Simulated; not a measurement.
A surface is cut from this relaxed crystal of LiAg:

```cif
data_structure
_symmetry_space_group_name_H-M 'P 1'
_symmetry_Int_Tables_number 1
_cell_length_a 3.1794
_cell_length_b 3.1794
_cell_length_c 3.1794
_cell_angle_alpha 90.000
_cell_angle_beta 90.000
_cell_angle_gamma 90.000
_cell_volume 32.14
loop_
_atom_site_label
_atom_site_type_symbol
_atom_site_fract_x
_atom_site_fract_y
_atom_site_fract_z
_atom_site_occupancy
Li1 Li 0.00000 0.00000 0.00000 1
Ag1 Ag 0.50000 0.50000 0.50000 1
```

Miller indices refer to the conventional cell of Pm-3m (No. 221), a = 3.179 Å, b = 3.179 Å, c = 3.179 Å, α = 90.00°, β = 90.00°, γ = 90.00°.

The (110) slab of 5 planes, 9.0 Å thick with 15 Å of vacuum as cut; outer planes LiAg (top) and LiAg (bottom).

The calculation used an electronic-structure code, DFT PBE, scalar-relativistic, plane waves, PAW. Cutoff 420 eV; k points 11×8×1 on the computed 10-atom cell (Γ-centred); Gaussian smearing, width 0.10 eV; no spin polarisation. A dipole correction removes the field between periodic images along c.

With the atoms at the bulk's places:

```
Surface energy (mean of both faces) : 0.66 J/m²
Work function                       : 3.82 eV
```

Q: What changes when all atoms relax within this surface cell and its symmetry?

A: The energy falls by 0.030 J/m² a face, and the largest move is 0.16 Å.

| Property | Result |
| --- | --- |
| Surface energy (mean of both faces) | 0.63 J/m² |
| Work function | 3.59 eV |

```csv
plane (bottom to top),atoms,"spacing to next, bulk (Å)",relaxed (Å),change (%),rumpling (Å)
1,LiAg,2.248,2.230,-0.8,0.291
2,LiAg,2.248,2.255,+0.3,0.075
3,LiAg,2.248,2.255,+0.3,0.000
4,LiAg,2.248,2.230,-0.8,0.075
5,LiAg,,,,0.291
```

Wall time of the runs, where recorded: PBE cell relaxation (2 atoms), 2.8 s on 2 threads of Intel Xeon 6975P-C (Granite Rapids); PBE single point (2 runs, 2 to 10 atoms), 7.1 to 74 s each on one thread (processor not recorded); PBE relaxation (10 atoms), 4.8 min on one thread (processor not recorded). The times give a sense of scale, and aren't a controlled comparison. Some hosts were shared, and the program was a development build.
